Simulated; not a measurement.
# CaAlF₅: 27Al nuclear quadrupole resonance

Cell: a computed structure from the Materials Project (it need not be an observed phase), taken as it stands.

Space group C2/c (No. 15); a = 8.7299, b = 6.3067, c = 7.3196 Å, β = 114.91°.

| site | Wyckoff | site symmetry | x | y | z |
| --- | --- | --- | --- | --- | --- |
| Ca | 4e | 2 | 0.5000 | 0.9549 | 0.2500 |
| Al | 4a | -1 | 0.0000 | 0.0000 | 0.5000 |
| F5 | 8f | 1 | 0.2218 | 0.0176 | 0.6136 |
| F9 | 4e | 2 | 0.5000 | 0.4406 | 0.7500 |
| F11 | 8f | 1 | 0.4884 | 0.2165 | 0.0277 |

One atom of each set is listed; the run and its k-mesh use a cell of 14 atoms with edges of 5.38, 5.38, 7.32 Å.

Level of theory: DFT, PBE, plane waves and PAW, scalar-relativistic, 420 eV cutoff, Γ-centred 4×4×3 k-points, Fermi–Dirac smearing 0.02 eV.

27Al: I = 5/2, Q = 146.6 mb (year-2017 value). Static lattice, zero field.

Question: Predict the zero-field 27Al lines of each site.

Answer: For I = 5/2 and η = 0 the lines are 3|C_Q|/20 and twice that; η pulls their ratio below 2. At large η the states mix, and weaker lines appear at sums of the main ones; lines under 5 % of the strongest are left out.

```json
{"site": "Al", "atoms": "2", "V_zz (10²¹ V/m²)": "2.41", "C_Q (MHz)": "8.54", "η": "0.86", "line frequencies (MHz)": "2.06, 2.31, 4.37"}
```

The largest force is 0.3 eV/Å, so the atoms aren't at the calculated equilibrium and relaxing them would move these values.

Hardware: 1 thread of Intel Xeon 6975P-C (Granite Rapids) (x86_64; 48 cores open to the job, memory cap 2.5 GiB, no GPU), a shared host with a load of 0.7 a core. Wall time 9.5 s, CPU time 9.6 s, peak memory 0.53 GiB.
